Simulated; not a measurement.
LuTe: equation of state with PBE

Crystal: LuTe.

```
CELL_PARAMETERS angstrom
4.00517 0.00000 0.00000
-2.00259 3.46858 0.00000
0.00000 0.00000 3.96830
ATOMIC_POSITIONS crystal
Lu 0.00000 0.00000 0.50000
Te 0.66667 0.33333 0.00000
```

The cell comes from a database or a generator and needn't be the stable form of this composition.

```json
{
  "Program": "unnamed code",
  "Task": "equation of state",
  "Functional": "PBE",
  "Potentials or basis": "built-in PAW",
  "Cutoff": "420 eV",
  "Density cutoff": "1680 eV",
  "k mesh": "8 × 8 × 7",
  "Occupations": "fermi-dirac, width 0.05 eV",
  "Spin": "no spin polarisation"
}
```

The equilibrium volume is 27.96 Å³/atom and the bulk modulus at fixed shape and positions is 63 GPa. The pressure derivative of the bulk modulus is 4.3.

Energy against volume, from the lowest point:
```
volume (Å³/atom)  energy (meV/atom)
          25.910              33.64
          26.462              17.23
          27.013               6.53
          27.564               0.95
          28.116               0.00
          28.667               3.20
          29.218              10.13
```

All runs of the series together: 27 s on 2 threads of Arm Neoverse V1, with other jobs on the host.

Caveat: the cell was scaled at fixed shape and fractional positions, which overstates the stiffness of a crystal with free parameters, most of all of layers and chains. Spin-orbit coupling is left out, which matters for the levels of Lu, Te.
